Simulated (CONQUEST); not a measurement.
Crystal: Pb.

```
CELL_PARAMETERS angstrom
3.50021 0.00000 0.00000
0.00000 3.50021 0.00000
0.00000 0.00000 4.95004
ATOMIC_POSITIONS crystal
Pb 0.00000 0.00000 0.00000
Pb 0.50000 0.50000 0.50000
```

Program: CONQUEST 1.3. Alike in all runs: task single point; level PBE; no spin polarisation; cell as given; smearing fermi-dirac 0.05 eV.

**Question.** Order these runs on this cell by their pressure, lowest first.
A. potentials or basis PseudoDojo NC PBE, DZP, grid cutoff 120 Ha; k mesh 8 × 8 × 6
B. potentials or basis PseudoDojo NC PBE, SZ, grid cutoff 120 Ha; k mesh 8 × 8 × 6
C. potentials or basis PseudoDojo NC PBE, SZP, grid cutoff 120 Ha; k mesh 6 × 6 × 4

**Answer.** A (3.0 GPa), C (4.8 GPa), B (6.4 GPa).

Caveats: the box holds several primitive cells, so bands are folded and the points are those of the box's own zone; the basis of atomic orbitals isn't converged, which shifts pressures, moduli and gaps; the atomic basis is small (some runs); the run breaks the cell's symmetry a little (some runs).

Time and hardware: 3 timed runs behind this (PBE single point) took 9.3 to 27 s of wall time each, on one thread of various AMD EPYC and Intel Xeon processors. Launch command: `Conquest`. The hosts were shared with other jobs.
